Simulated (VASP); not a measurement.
The system is Li2ThN2.

```
Li N Th
1.0
     3.69757    0.00000    0.00000
    -1.84879    3.20219    0.00000
     0.00000    0.00000    5.52654
Li N Th
2 2 1
Direct
  0.33333 0.66667 0.40509
  0.66667 0.33333 0.59491
  0.33333 0.66667 0.77212
  0.66667 0.33333 0.22788
  0.00000 0.00000 0.00000
```

The cell comes from a database or a generator and needn't be the stable form of this composition.

- Program: VASP 6.6.1
- Task: relaxation of shape and atoms at fixed volume
- Functional: PBE
- Potentials or basis: VASP PAW PBE potentials, release 64 (Li_sv, N, Th)
- Cutoff: 600 eV
- k mesh: 6 × 6 × 4
- Occupations: gaussian, width 0.05 eV
- Spin: no spin polarisation

At the start: pressure -1.1 GPa; volume 13.09 Å³/atom.

Q: Where does the relaxation end?

A: Over 6 steps the energy falls by 54.7 meV/atom; space group P-3m1 (No. 164, to 0.05 Å).

Step by step:
| step | energy change (eV) | largest force (eV/Å) | pressure (GPa) | volume (Å³) |
| --- | --- | --- | --- | --- |
| 1 | 0.0000 | 0.0119 | -1.07 | 65.44 |
| 2 | -0.2657 | 0.0050 | -0.24 | 65.44 |
| 3 | -0.0103 | 0.0090 | 0.97 | 65.44 |
| 4 | -0.2730 | 0.0044 | -0.12 | 65.44 |
| 5 | -0.2732 | 0.0053 | -0.16 | 65.44 |
| 6 | -0.2733 | 0.0094 | -0.14 | 65.44 |

Final structure:
```
Li N Th
1.0
     3.69880    0.00000    0.00000
    -1.84940    3.20325    0.00000
     0.00000    0.00000    5.52290
Li N Th
2 2 1
Direct
  0.33333 0.66667 0.40511
  0.66667 0.33333 0.59489
  0.33333 0.66667 0.77212
  0.66667 0.33333 0.22788
  0.00000 0.00000 0.00000
```

Caveat: the cutoff is under 1.25 times the usual one of these potentials, so pressure, stress and relaxed cells hold a basis-set (Pulay) error.

Run time: the PBE cell relaxation behind this (5 atoms in its input) took 9.1 min of wall time on one MPI rank of Intel Xeon Platinum 8488C (Sapphire Rapids). Command: `mpirun -np 1 vasp_std > vasp.out`. The host was shared with other jobs, which can slow a run.
